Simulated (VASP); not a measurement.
# ZrO2 (Fm-3m) in VASP: equation of state

How stiff is ZrO2 in PBE, and what volume does it want? The cell is scaled to several volumes.

Program: VASP 6.6.1. These are calculated values, not measurements. Logs are shortened: lines on timing, memory, paths and dates and some standing lists are left out, and cuts for length are marked.

### Step 1. Starting point

Symmetry: Fm-3m, No. 225, cubic system. The conventional cell has a = 5.090 Å, b = 5.090 Å, c = 5.090 Å, α = 90.00°, β = 90.00°, γ = 90.00°. Around Zr (site symmetry m-3m) lie 8 O at 2.20 Å. O (site symmetry -43m) is surrounded by 4 Zr at 2.20 Å.

Measurements of this composition are mostly on another form, of space group No. 14.

### Step 2. Equation of state, PBE, 10.33 Å³/atom (volume scaled by 0.94)

The input, INCAR:

```
SYSTEM = ZrO2
PREC = Accurate
ENCUT = 520
EDIFF = 1E-7
ISMEAR = -1
SIGMA = 0.05
LREAL = .False.
LASPH = .True.
NELM = 60
ALGO = Normal
ISIF = 2
LWAVE = .False.
LCHARG = .False.
GGA = PE
NBANDS = 19
```

The input, KPOINTS:

```
regular mesh
0
Gamma
  9 9 9
  0 0 0
```

The input, POSCAR:

```
ZrO2
1.0
    0.0000000000      2.4931178683      2.4931178683
    2.4931178683      0.0000000000      2.4931178683
    2.4931178683      2.4931178683      0.0000000000
Zr O
1 2
Direct
    0.0000000000      0.0000000000      0.0000000000
    0.7500000000      0.7500000000      0.7500000000
    0.2500000000      0.2500000000      0.2500000000
```

Potentials or basis: VASP PAW PBE potentials, release 64 (Zr_sv, O).

On the command line:

```sh
> cat potpaw_PBE.64/Zr_sv/POTCAR potpaw_PBE.64/O/POTCAR > POTCAR
> mpirun -np 1 vasp_std > vasp.out
```

OUTCAR:

```text
SYSTEM = ZrO2
   PREC = Accurate
   ENCUT = 520
   EDIFF = 1E-7
   ISMEAR = -1
   LREAL = .False.
   LASPH = .True.
   NELM = 60
   ISIF = 2
   GGA = PE

 ion  position               nearest neighbor table
   1  0.000  0.000  0.000-   2 2.16   2 2.16   2 2.16   3 2.16   3 2.16   3 2.16   3 2.16   2 2.16

   2  0.750  0.750  0.750-   1 2.16   1 2.16   1 2.16   1 2.16
   3  0.250  0.250  0.250-   1 2.16   1 2.16   1 2.16   1 2.16

  LATTYP: Found a face centered cubic cell.
 ALAT       =     4.9862357366

  Lattice vectors:

 A1 = (   0.0000000000,   2.4931178683,   2.4931178683)
 A2 = (   2.4931178683,   0.0000000000,   2.4931178683)
 A3 = (   2.4931178683,   2.4931178683,   0.0000000000)

Analysis of symmetry for initial positions (statically):
=====================================================================
 Subroutine PRICEL returns:
 Original cell was already a primitive cell.

 Routine SETGRP: Setting up the symmetry group for a
 face centered cubic supercell.

 Subroutine GETGRP returns: Found 48 space group operations
 (whereof 48 operations were pure point group operations)
 out of a pool of 48 trial point group operations.

The static configuration has the point symmetry O_h .

Analysis of symmetry for dynamics (positions and initial velocities):
=====================================================================
 Subroutine PRICEL returns:
 Original cell was already a primitive cell.

 Routine SETGRP: Setting up the symmetry group for a
 face centered cubic supercell.

 Subroutine GETGRP returns: Found 48 space group operations
 (whereof 48 operations were pure point group operations)
 out of a pool of 48 trial point group operations.

The dynamic configuration has the point symmetry O_h .

 Subroutine INISYM returns: Found 48 space group operations
 (whereof 48 operations are pure point group operations),
 and found     1 'primitive' translations

----------------------------------------------------------------------------------------

                                     Primitive cell

  volume of cell :      30.9926

  direct lattice vectors                    reciprocal lattice vectors
     0.000000000  2.493117868  2.493117868    -0.200552090  0.200552090  0.200552090
     2.493117868  0.000000000  2.493117868     0.200552090 -0.200552090  0.200552090
     2.493117868  2.493117868  0.000000000     0.200552090  0.200552090 -0.200552090

  length of vectors
     3.525801102  3.525801102  3.525801102     0.347366410  0.347366410  0.347366410

  position of ions in fractional coordinates (direct lattice)
     0.000000000  0.000000000  0.000000000
     0.750000000  0.750000000  0.750000000
     0.250000000  0.250000000  0.250000000

  ion indices of the primitive-cell ions
   primitive index   ion index
                 1           1
                 2           2
                 3           3

----------------------------------------------------------------------------------------

 KPOINTS: regular mesh

Automatic generation of k-mesh.
 Grid dimensions read from file:
 generate k-points for:    9    9    9

 Generating k-lattice:

  Cartesian coordinates                     Fractional coordinates (reciprocal lattice)
    -0.022283566  0.022283566  0.022283566     0.111111111  0.000000000  0.000000000
     0.022283566 -0.022283566  0.022283566     0.000000000  0.111111111  0.000000000
     0.022283566  0.022283566 -0.022283566     0.000000000  0.000000000  0.111111111

  Length of vectors
     0.038596268  0.038596268  0.038596268

  Shift w.r.t. Gamma in fractional coordinates (k-lattice)
     0.000000000  0.000000000  0.000000000

 Subroutine IBZKPT returns following result:
 ===========================================

 Found     35 irreducible k-points:

 Following reciprocal coordinates:
            Coordinates               Weight
  0.000000  0.000000  0.000000      1.000000
  0.111111  0.000000  0.000000      8.000000
  0.222222  0.000000  0.000000      8.000000
  0.333333  0.000000  0.000000      8.000000
  0.444444  0.000000  0.000000      8.000000
  0.111111  0.111111  0.000000      6.000000
[... 27 lines left out ...]
 -0.333333  0.444444  0.111111     24.000000
 -0.333333  0.444444  0.222222     24.000000
   k-points           NKPTS =     35   k-points in BZ     NKDIM =     35   number of bands    NBANDS=     19
   number of dos      NEDOS =    301   number of ions     NIONS =      3
   total plane-waves  NPLWV =  21952
   dimension x,y,z NGX =    28 NGY =   28 NGZ =   28
   dimension x,y,z NGXF=    56 NGYF=   56 NGZF=   56
   ions per type =               1   2
   NGX,Y,Z   is equivalent  to a cutoff of  13.20, 13.20, 13.20 a.u.
   NGXF,Y,Z  is equivalent  to a cutoff of  26.40, 26.40, 26.40 a.u.
 SYSTEM =  ZrO2
   PREC   = accura    normal or accurate (medium, high low for compatibility)
   ISTART =      0    job   : 0-new  1-cont  2-samecut
   ICHARG =      2    charge: 1-file 2-atom 10-const
   ISPIN  =      1    spin polarized calculation?
   LNONCOLLINEAR =      F non collinear calculations
   LSORBIT =      F    spin-orbit coupling
   LASPH  =      T    aspherical Exc in radial PAW
   ENCUT  =  520.0 eV  38.22 Ry    6.18 a.u.   6.56  6.56  6.56*2*pi/ulx,y,z
   NELM   =     60;   NELMIN=  2; NELMDL= -5     # of ELM steps
   EDIFF  = 0.1E-06   stopping-criterion for ELM
   LREAL  =      F    real-space projection
   EDIFFG = 0.1E-05   stopping-criterion for IOM
   NSW    =      0    number of steps for IOM
   IBRION =     -1    ionic relax: 0-MD 1-quasi-New 2-CG
   NFREE  =      0    steps in history (QN), initial steepest desc. (CG)
   ISIF   =      2    stress and relaxation
   ISYM   =      2    0-nonsym 1-usesym 2-fastsym
   POTIM  = 0.5000    time-step for ionic-motion
   TEBEG  =    0.0;   TEEND  =   0.0 temperature during run
   PSTRESS=    0.0 pullay stress
   NELECT =      24.0000    total number of electrons
   NUPDOWN=      -1.0000    fix difference up-down
   EMIN   =  10.00;   EMAX   =-10.00  energy-range for DOS
   EFERMI =   0.00;   METHOD = LEGACY
   ISMEAR =    -1;   SIGMA  =   0.05  broadening in eV -4-tet -1-fermi 0-gaus
   EFERMI_NEDOS =   21; number of points for ismear=-14 and -15
   IALGO  =     38    algorithm
   IMIX   =      4    mixing-type and parameters
     AMIX     =   0.40;   BMIX     =  1.00
     AMIX_MAG =   1.60;   BMIX_MAG =  1.00
  volume/ion in A,a.u.               =      10.33        69.72
  Fermi-wavevector in a.u.,A,eV,Ry     =   1.503347  2.840913 30.749858  2.260051
  Thomas-Fermi vector in A             =   2.614469
   LORBIT       =      0    0 simple, 1 ext, 2 COOP (PROOUT), +10 PAW based schemes
   GGA     = PE    functional components
   LHFCALC =     F    Hartree Fock is set to
   AEXX    =    0.0000 exact exchange contribution
   IVDW    =     0    specifies the selected vdW correction
   LEPSILON=     F    determine dielectric tensor
   LRPA    =     F    only Hartree local field effects (RPA)
 non-spin polarized calculation
  energy-cutoff  :      520.00
  volume of cell :       30.99
 maximum number of plane-waves:       869
 NGX is ok and might be reduce to    28
   NGX = 13   NGY = 13   NGZ = 13

 number of electron      24.0000003 magnetization

 Free energy of the ion-electron system (eV)
  ---------------------------------------------------
  ext. energy  EPLUGINS =         0.00000000
  ---------------------------------------------------
  free energy    TOTEN  =       -28.40331635 eV

  energy without entropy =      -28.40331635  energy(sigma->0) =      -28.40331635

 E-fermi :   8.9745     XC(G=0): -12.1190

 val. band max:        7.8859074462   @ k =  -0.4444   0.4444   0.0000
 cond. band min:      11.4595955029   @ k =   0.0000   0.0000   0.0000
 fundamental gap:      3.5736880567
 Fermi energy:         8.9745360513

 k-point     1 :       0.0000    0.0000    0.0000
  band No.  band energies     occupation
      1     -39.8602      2.00000
      2     -17.6860      2.00000
      3     -17.6860      2.00000
      4     -17.6860      2.00000
      5     -10.5543      2.00000
      6      -7.7689      2.00000
[... 11 lines left out ...]
     18      18.0770      0.00000
     19      22.8386      0.00000

 k-point     2 :       0.1111    0.0000    0.0000
  band No.  band energies     occupation
      1     -39.8527      2.00000
      2     -17.8078      2.00000
      3     -17.6967      2.00000
      4     -17.6967      2.00000
      5     -10.3446      2.00000
      6      -7.9149      2.00000
[... 11 lines left out ...]
     18      17.8673      0.00000
     19      22.6305      0.00000

 k-point     3 :       0.2222    0.0000    0.0000
  band No.  band energies     occupation
      1     -39.8334      2.00000
      2     -18.0930      2.00000
      3     -17.7238      2.00000
      4     -17.7238      2.00000
      5      -9.8744      2.00000
      6      -8.1926      2.00000
[... 11 lines left out ...]
     18      17.4657      0.00000
     19      22.0955      0.00000

 k-point     4 :       0.3333    0.0000    0.0000
  band No.  band energies     occupation
      1     -39.8115      2.00000
      2     -18.3855      2.00000
      3     -17.7542      2.00000
      4     -17.7542      2.00000
      5      -9.5578      2.00000
      6      -8.2378      2.00000
[... 649 lines left out ...]
     18      20.6984      0.00000
     19      23.4873      0.00000

 k-point    34 :      -0.3333    0.4444    0.1111
  band No.  band energies     occupation
      1     -39.7742      2.00000
      2     -18.4692      2.00000
      3     -18.1420      2.00000
      4     -17.8992      2.00000
      5      -8.8519      2.00000
      6      -8.3218      2.00000
[... 11 lines left out ...]
     18      20.7636      0.00000
     19      23.6383      0.00000

 k-point    35 :      -0.3333    0.4444    0.2222
  band No.  band energies     occupation
      1     -39.7751      2.00000
      2     -18.3727      2.00000
      3     -18.2284      2.00000
      4     -17.9045      2.00000
      5      -8.6628      2.00000
      6      -8.5184      2.00000
[... 11 lines left out ...]
     18      20.4615      0.00000
     19      24.3630      0.00000

------------------------ aborting loop because EDIFF is reached ----------------------------------------

  FORCE on cell =-STRESS in cart. coord.  units (eV):
  Direction    XX          YY          ZZ          XY          YZ          ZX
  --------------------------------------------------------------------------------------
  -------------------------------------------------------------------------------------
  Total        4.2191811      4.2191811      4.2191811      0.0000000      0.0000000     -0.0000000
  in kB      218.1123802    218.1123802    218.1123802      0.0000000      0.0000000     -0.0000000
  external PRESSURE =     218.1123802 kB  Pullay stress =       0.0000000 kB

 VOLUME and BASIS-vectors are now :
 -----------------------------------------------------------------------------
  energy-cutoff  :      520.00
  volume of cell :       30.99
      direct lattice vectors                 reciprocal lattice vectors
     0.000000000  2.493117868  2.493117868    -0.200552090  0.200552090  0.200552090
     2.493117868  0.000000000  2.493117868     0.200552090 -0.200552090  0.200552090
     2.493117868  2.493117868  0.000000000     0.200552090  0.200552090 -0.200552090

 POSITION                                       TOTAL-FORCE (eV/Angst)
 -----------------------------------------------------------------------------------
      0.00000      0.00000      0.00000        -0.000000      0.000000      0.000000
      3.73968      3.73968      3.73968         0.000000      0.000000      0.000000
      1.24656      1.24656      1.24656        -0.000000     -0.000000     -0.000000
 -----------------------------------------------------------------------------------
    total drift:                                0.000000      0.000000      0.000000

  FREE ENERGIE OF THE ION-ELECTRON SYSTEM (eV)
  ---------------------------------------------------
  free  energy   TOTEN  =       -28.4033163544 eV

  energy  without entropy=      -28.4033163543  energy(sigma->0) =      -28.40331635
```

Run time: 44 s. Hardware: 1 thread of Intel Xeon Platinum 8375C at 2.90GHz (Ice Lake), shared host; peak memory 0.16 GiB.

What came out:

* Free energy: -28.4033 eV
* Pressure: 21.8 GPa
* Band gap on the k mesh: 3.57 eV, indirect (least direct gap 4.07 eV)

Caveat: an odd mesh through Γ misses points on the zone boundary, where band edges often lie.

### Step 3. Equation of state, PBE, 10.55 Å³/atom (volume scaled by 0.96)

The input, INCAR:

```
  PREC = Accurate
  ENCUT = 520
  EDIFF = 1E-7
  ISMEAR = -1
  SIGMA = 0.05
  LREAL = F
  LASPH = T
  NELM = 80
  ALGO = Normal
  ISIF = 2
  LWAVE = F
  LCHARG = F
  GGA = PE
  NBANDS = 19
```

The input, KPOINTS:

```
Automatic mesh
0
Gamma
  9 9 9
```

The input, POSCAR:

```
ZrO2
1.0
    0.0000000000      2.5106756148      2.5106756148
    2.5106756148      0.0000000000      2.5106756148
    2.5106756148      2.5106756148      0.0000000000
Zr O
1 2
Direct
    0.0000000000      0.0000000000      0.0000000000
    0.7500000000      0.7500000000      0.7500000000
    0.2500000000      0.2500000000      0.2500000000
```

Potentials or basis: VASP PAW PBE potentials, release 64 (Zr_sv, O).

On the command line:

```sh
> cat potpaw_PBE.64/Zr_sv/POTCAR potpaw_PBE.64/O/POTCAR > POTCAR
> mpirun -np 1 vasp_std > vasp.out
```

Run time: 35 s. Hardware: 1 thread of Intel Xeon Platinum 8375C at 2.90GHz (Ice Lake), shared host; peak memory 0.16 GiB.

The run converged. Its results:

```yaml
Free_energy: -28.4806 eV
Pressure: 15.3 GPa
Band_gap_on_the_k_mesh: 3.52 eV, indirect (least direct gap 4.01 eV)
```

Caveat: an odd mesh through Γ misses points on the zone boundary, where band edges often lie.

### Step 4. Equation of state, PBE, 10.77 Å³/atom (volume scaled by 0.98)

The input, INCAR:

```
  ALGO = Normal
  EDIFF = 1E-7
  ENCUT = 520
  GGA = PE
  ISIF = 2
  ISMEAR = -1
  LASPH = True
  LCHARG = False
  LREAL = False
  LWAVE = False
  NBANDS = 19
  NELM = 80
  PREC = Accurate
  SIGMA = 0.05
```

The input, KPOINTS:

```
k-points
0
Gamma
  9 9 9
```

The input, POSCAR:

```
ZrO2
1.0
    0.0000000000      2.5279911663      2.5279911663
    2.5279911663      0.0000000000      2.5279911663
    2.5279911663      2.5279911663      0.0000000000
Zr O
1 2
Direct
    0.0000000000      0.0000000000      0.0000000000
    0.7500000000      0.7500000000      0.7500000000
    0.2500000000      0.2500000000      0.2500000000
```

On the command line:

```sh
> cat potpaw_PBE.64/Zr_sv/POTCAR potpaw_PBE.64/O/POTCAR > POTCAR
> mpirun -np 1 vasp_std > vasp.out
```

It took 40 s on 1 thread of Intel Xeon Platinum 8375C at 2.90GHz (Ice Lake), shared host; peak memory 0.16 GiB.

Results (log left out):

```
Free energy            : -28.5321 eV
Pressure               : 9.3 GPa
Band gap on the k mesh : 3.46 eV, indirect (least direct gap 3.95 eV)
```

Caveat: an odd mesh through Γ misses points on the zone boundary, where band edges often lie.

### Step 5. Equation of state, PBE, 11.21 Å³/atom (volume scaled by 1.02)

The input, INCAR:

```
PREC = Accurate
ENCUT = 520
EDIFF = 1E-7
ISMEAR = -1
SIGMA = 0.05
LREAL = False
LASPH = True
NELM = 100
ALGO = Normal
ISIF = 2
LWAVE = False
LCHARG = False
GGA = PE
NBANDS = 19
```

The input, KPOINTS:

```
Automatic mesh
0
Gamma
  9 9 9
```

The input, POSCAR:

```
ZrO2
1.0
    0.0000000000      2.5619279831      2.5619279831
    2.5619279831      0.0000000000      2.5619279831
    2.5619279831      2.5619279831      0.0000000000
Zr O
1 2
Direct
    0.0000000000      0.0000000000      0.0000000000
    0.7500000000      0.7500000000      0.7500000000
    0.2500000000      0.2500000000      0.2500000000
```

On the command line:

```sh
> cat potpaw_PBE.64/Zr_sv/POTCAR potpaw_PBE.64/O/POTCAR > POTCAR
> mpirun -np 1 vasp_std > vasp.out
```

Wall time 48 s (1 thread of Intel Xeon Platinum 8375C at 2.90GHz (Ice Lake), shared host); peak memory 0.16 GiB.

Results (log left out):

```yaml
Free_energy: -28.5681 eV
Pressure: -0.8 GPa
Band_gap_on_the_k_mesh: 3.35 eV, indirect (least direct gap 3.82 eV)
```

Caveat: an odd mesh through Γ misses points on the zone boundary, where band edges often lie.

### Step 6. Equation of state, PBE, 11.43 Å³/atom (volume scaled by 1.04)

Edit INCAR of step 5 so:

```diff
@@ -7,3 +7,3 @@
 LASPH = True
-NELM = 100
+NELM = 80
 ALGO = Normal
```

KPOINTS is that of step 5.

The input, POSCAR:

```
ZrO2
1.0
    0.0000000000      2.5785643453      2.5785643453
    2.5785643453      0.0000000000      2.5785643453
    2.5785643453      2.5785643453      0.0000000000
Zr O
1 2
Direct
    0.0000000000      0.0000000000      0.0000000000
    0.7500000000      0.7500000000      0.7500000000
    0.2500000000      0.2500000000      0.2500000000
```

Potentials or basis: VASP PAW PBE potentials, release 64 (Zr_sv, O).

On the command line:

```sh
> cat potpaw_PBE.64/Zr_sv/POTCAR potpaw_PBE.64/O/POTCAR > POTCAR
> mpirun -np 1 vasp_std > vasp.out
```

Run time: 40 s. Hardware: 1 thread of Intel Xeon Platinum 8375C at 2.90GHz (Ice Lake), shared host; peak memory 0.16 GiB.

The run converged. Its results:

```yaml
Free_energy: -28.5568 eV
Pressure: -5.1 GPa
Band_gap_on_the_k_mesh: 3.29 eV, indirect (least direct gap 3.76 eV)
```

Caveat: an odd mesh through Γ misses points on the zone boundary, where band edges often lie.

### Step 7. Equation of state, PBE, 11.65 Å³/atom (volume scaled by 1.06)

The input, INCAR:

```
SYSTEM = ZrO2
PREC = Accurate
ENCUT = 520
EDIFF = 1E-7
ISMEAR = -1
SIGMA = 0.05
LREAL = .False.
LASPH = .True.
NELM = 100
ALGO = Normal
ISIF = 2
LWAVE = .False.
LCHARG = .False.
GGA = PE
NBANDS = 19
```

The input, KPOINTS:

```
regular mesh
0
Gamma
  9 9 9
  0 0 0
```

The input, POSCAR:

```
ZrO2
1.0
    0.0000000000      2.5949887648      2.5949887648
    2.5949887648      0.0000000000      2.5949887648
    2.5949887648      2.5949887648      0.0000000000
Zr O
1 2
Direct
    0.0000000000      0.0000000000      0.0000000000
    0.7500000000      0.7500000000      0.7500000000
    0.2500000000      0.2500000000      0.2500000000
```

On the command line:

```sh
> cat potpaw_PBE.64/Zr_sv/POTCAR potpaw_PBE.64/O/POTCAR > POTCAR
> mpirun -np 1 vasp_std > vasp.out
```

Run time: 36 s. Hardware: 1 thread of Intel Xeon Platinum 8375C at 2.90GHz (Ice Lake), shared host; peak memory 0.16 GiB.

Results (log left out):

```
Free energy            : -28.5286 eV
Pressure               : -9.0 GPa
Band gap on the k mesh : 3.24 eV, indirect (least direct gap 3.70 eV)
```

Caveat: an odd mesh through Γ misses points on the zone boundary, where band edges often lie.

### Step 8. Equation of state, PBE

Potentials or basis: VASP PAW PBE potentials, release 64 (Zr_sv, O).

This step only gathers the single runs of the series.

Results:

| Property | Result |
| --- | --- |
| Equilibrium volume | 11.18 Å³/atom |
| Bulk modulus | 235 GPa |
| Pressure derivative of the bulk modulus | 4.3 |

Energy against volume, from the lowest point:
| volume (Å³/atom) | energy (meV/atom) |
| --- | --- |
| 10.331 | 54.93 |
| 10.551 | 29.17 |
| 10.770 | 11.99 |
| 10.990 | 2.51 |
| 11.210 | 0.00 |
| 11.430 | 3.76 |
| 11.650 | 13.17 |
